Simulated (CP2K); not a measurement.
**AlPt under changes of volume**

One of the cells (14.774 Å³/atom); the others are scaled copies at fixed shape and fractional positions:

```
CELL_PARAMETERS angstrom
3.09155 0.00000 0.00000
0.00000 3.09155 0.00000
0.00000 0.00000 3.09155
ATOMIC_POSITIONS crystal
Pt 0.50000 0.50000 0.50000
Al 0.00000 0.00000 0.00000
```

Measurements of this composition are mostly on another form, of space group No. 198.

| Quantity | Value |
| --- | --- |
| Program | CP2K 2026.2 |
| Functional | PBE |
| Potentials or basis | POTENTIAL_UZH Pt GTH-PBE-q18, Al GTH-PBE-q3; TZVP-MOLOPT-PBE-GTH basis |
| Density cutoff | 6123 eV |
| k mesh | 9 × 9 × 9 |
| Occupations | fermi-dirac, width 0.05 eV |
| Spin | no spin polarisation |

| volume (Å³/atom) | energy over the lowest point (meV/atom) | pressure (GPa) |
| --- | --- | --- |
| 13.888 | 31.03 | 12.6 |
| 14.183 | 12.46 | 7.7 |
| 14.478 | 2.43 | 3.3 |
| 14.774 | 0.00 | -0.6 |
| 15.069 | 4.34 | -4.0 |
| 15.365 | 14.73 | -7.1 |
| 15.660 | ? | ? |

Task: What does the run at 15.660 Å³/atom give?

Result: Energy over the lowest point 30.42 meV/atom; pressure -9.9 GPa.

Worked out: A Birch-Murnaghan fit of order 3 (a polynomial in V^(-2/3)) to the other rows has its minimum at 14.73 Å³/atom with B0 = V·E''(V) = 186 GPa and B' = 4.8. It gives 30.43 meV/atom at 15.660 Å³/atom, against the run's 30.42, and -dE/dV = -9.9 GPa, against -9.9.

Energies are extrapolated to zero smearing.

Caveats: the basis of atomic orbitals isn't converged, which shifts pressures, moduli and gaps.

Cost: 7 timed runs behind this (PBE single point; inputs of 2 atoms) took 75 s to 2.2 min of wall time each (median 1.8 min), on one thread of AMD EPYC 7R43 (Zen 3). Launch command: `OMP_NUM_THREADS=1 cp2k.psmp -i alpt_eos.inp -o alpt_eos.out`. The hosts were shared with other jobs, which can slow a run.
